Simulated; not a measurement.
Runs of the program on AlAs. The structure is cubic, space group F-43m (No. 216). The conventional cell has a = 5.661 Å, b = 5.661 Å, c = 5.661 Å, α = 90.00°, β = 90.00°, γ = 90.00°. Around As (site symmetry -43m) lie 4 Al at 2.45 Å. Al (site symmetry -43m) has 4 As at 2.45 Å as nearest neighbours.

| task | level | points for each segment of the path | gap on the mesh (eV) | pressure (GPa) | V0 of scaled cells (Å³/atom) | B0 (GPa) |
| --- | --- | --- | --- | --- | --- | --- |
| equation of state | PBE | - | - | - | (a) | 67 |
| band structure | LDA | 14 | (b) | -1.2 | - | - |
| equation of state | LDA | - | - | - | 22.30 | (c) |
| band structure | PBE | 14 | 1.44 | 2.6 | - | - |

Alike in all rows: potentials or basis built-in PAW; no spin polarisation; cell as given; k mesh 8 × 8 × 8; cutoff (eV) 420; smearing fermi-dirac 0.05 eV.

Estimate the missing entries.

(a) 23.50; (b) 1.35; (c) 76.

Caveats: the PAW data sets come from PBE, with cores solved anew for the run's functional, which leaves a small shift of forces and pressure (some runs).

A k mesh can miss the band edges, and the runs leave out spin-orbit coupling on As.

Wall-clock times with 2 atoms in the input: PBE band structure, 4.3 s; LDA band structure, 6.4 s; PBE equation of state, 9.4 s; LDA equation of state, 9.9 s. They ran on one thread of Intel Xeon at 2.3 GHz. This isn't a like-for-like benchmark. The hosts were shared with other jobs. The program was a development build.
